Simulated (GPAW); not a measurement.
Wanted: an ASE script for a GPAW 26.7.0 run.

```
Task                : equation of state
Functional          : mBEEF
Potentials or basis : GPAW PAW data sets (gpaw-data 1.2.1)
Cutoff              : 600 eV
Basis               : pw
k mesh              : 7 × 7 × 7
Occupations         : fermi-dirac, width 0.05 eV
Spin                : no spin polarisation
Maxiter             : 150
Eos scales          : [0.94, 0.96, 0.98, 1.0, 1.02, 1.04, 1.06]
```

The structure of ZnS lies in ZnS.cif:

```cif
data_ZnS
_cell_length_a 5.40400000
_cell_length_b 5.40400000
_cell_length_c 5.40400000
_cell_angle_alpha 90.00000000
_cell_angle_beta 90.00000000
_cell_angle_gamma 90.00000000
_space_group_name_H-M_alt 'F-43m'
_space_group_name_Hall 'F -4 2 3'
_space_group_IT_number 216
loop_
_space_group_symop_operation_xyz
'x,y,z'
'y,-x,-z'
'-x,-y,z'
'-y,x,-z'
'x,-y,-z'
'y,x,z'
'-x,y,-z'
'-y,-x,z'
'z,x,y'
'-z,y,-x'
'z,-x,-y'
'-z,-y,x'
'-z,x,-y'
'z,y,x'
'-z,-x,y'
'z,-y,-x'
'y,z,x'
'-x,-z,y'
'-y,z,-x'
'x,-z,-y'
'-y,-z,x'
'x,z,y'
'y,-z,-x'
'-x,z,-y'
'x,y+1/2,z+1/2'
'y,-x+1/2,-z+1/2'
'-x,-y+1/2,z+1/2'
'-y,x+1/2,-z+1/2'
'x,-y+1/2,-z+1/2'
'y,x+1/2,z+1/2'
'-x,y+1/2,-z+1/2'
'-y,-x+1/2,z+1/2'
'z,x+1/2,y+1/2'
'-z,y+1/2,-x+1/2'
'z,-x+1/2,-y+1/2'
'-z,-y+1/2,x+1/2'
'-z,x+1/2,-y+1/2'
'z,y+1/2,x+1/2'
'-z,-x+1/2,y+1/2'
'z,-y+1/2,-x+1/2'
'y,z+1/2,x+1/2'
'-x,-z+1/2,y+1/2'
'-y,z+1/2,-x+1/2'
'x,-z+1/2,-y+1/2'
'-y,-z+1/2,x+1/2'
'x,z+1/2,y+1/2'
'y,-z+1/2,-x+1/2'
'-x,z+1/2,-y+1/2'
'x+1/2,y,z+1/2'
'y+1/2,-x,-z+1/2'
'-x+1/2,-y,z+1/2'
'-y+1/2,x,-z+1/2'
'x+1/2,-y,-z+1/2'
'y+1/2,x,z+1/2'
'-x+1/2,y,-z+1/2'
'-y+1/2,-x,z+1/2'
'z+1/2,x,y+1/2'
'-z+1/2,y,-x+1/2'
'z+1/2,-x,-y+1/2'
'-z+1/2,-y,x+1/2'
'-z+1/2,x,-y+1/2'
'z+1/2,y,x+1/2'
'-z+1/2,-x,y+1/2'
'z+1/2,-y,-x+1/2'
'y+1/2,z,x+1/2'
'-x+1/2,-z,y+1/2'
'-y+1/2,z,-x+1/2'
'x+1/2,-z,-y+1/2'
'-y+1/2,-z,x+1/2'
'x+1/2,z,y+1/2'
'y+1/2,-z,-x+1/2'
'-x+1/2,z,-y+1/2'
'x+1/2,y+1/2,z'
'y+1/2,-x+1/2,-z'
'-x+1/2,-y+1/2,z'
'-y+1/2,x+1/2,-z'
'x+1/2,-y+1/2,-z'
'y+1/2,x+1/2,z'
'-x+1/2,y+1/2,-z'
'-y+1/2,-x+1/2,z'
'z+1/2,x+1/2,y'
'-z+1/2,y+1/2,-x'
'z+1/2,-x+1/2,-y'
'-z+1/2,-y+1/2,x'
'-z+1/2,x+1/2,-y'
'z+1/2,y+1/2,x'
'-z+1/2,-x+1/2,y'
'z+1/2,-y+1/2,-x'
'y+1/2,z+1/2,x'
'-x+1/2,-z+1/2,y'
'-y+1/2,z+1/2,-x'
'x+1/2,-z+1/2,-y'
'-y+1/2,-z+1/2,x'
'x+1/2,z+1/2,y'
'y+1/2,-z+1/2,-x'
'-x+1/2,z+1/2,-y'
loop_
_atom_site_label
_atom_site_type_symbol
_atom_site_symmetry_multiplicity
_atom_site_Wyckoff_symbol
_atom_site_fract_x
_atom_site_fract_y
_atom_site_fract_z
_atom_site_occupancy
Zn1 Zn 4 c 0.2500000000 0.2500000000 0.2500000000 1
S1 S 4 a 0.0000000000 0.0000000000 0.0000000000 1
```

These files were run (other wordings do the same):

run.py

```python
import spglib
from ase import Atoms
from ase.eos import EquationOfState
from ase.io import Trajectory, read
from ase.units import GPa
from gpaw import GPAW, PW

atoms = read('ZnS.cif')
cell, positions, numbers = spglib.find_primitive(
    (atoms.cell[:], atoms.get_scaled_positions(), atoms.numbers), symprec=1e-4)
atoms = Atoms(numbers, cell=cell, scaled_positions=positions, pbc=True)

traj = Trajectory('eos.traj', 'w')
volumes, energies = [], []
for x in [0.94, 0.96, 0.98, 1.0, 1.02, 1.04, 1.06]:
    a = atoms.copy()
    a.set_cell(atoms.cell * x**(1 / 3), scale_atoms=True)
    calc = GPAW(mode=PW(600),
                xc='mBEEF',
                kpts={'size': (7, 7, 7), 'gamma': True},
                occupations={'name': 'fermi-dirac', 'width': 0.05},
                nbands=18,
                convergence={'density': 1e-05, 'energy': 1e-05},
                maxiter=150,
                txt=f'eos-{x:.2f}.txt')
    a.calc = calc
    energies.append(a.get_potential_energy(force_consistent=True))
    volumes.append(a.get_volume())
    p = -a.get_stress()[:3].mean() / GPa
    calc.write(f'eos-{x:.2f}.gpw')
    traj.write(a)
    print(f'{x:.2f} {volumes[-1]:10.4f} A^3 {energies[-1]:14.6f} eV {p:9.3f} GPa', flush=True)

v0, e0, B = EquationOfState(volumes, energies, eos='birchmurnaghan').fit()
print(f'V0 = {v0:.4f} A^3, E0 = {e0:.6f} eV, B0 = {B / GPa:.2f} GPa')
```

Potentials or basis: GPAW PAW data sets (gpaw-data 1.2.1), pw.

Launch:

```sh
$ OMP_NUM_THREADS=1 python run.py
```

It gave:

```json
{
  "Equilibrium volume": "19.95 Å³/atom (rough: see the caveat)",
  "Bulk modulus": "74 GPa (rough)"
}
```

Caveat: the PAW data sets were made with another functional, which shifts forces and pressure a little.

Run time: 6 min on 1 thread of Arm Neoverse V1 (shared host), peak memory 0.75 GiB.
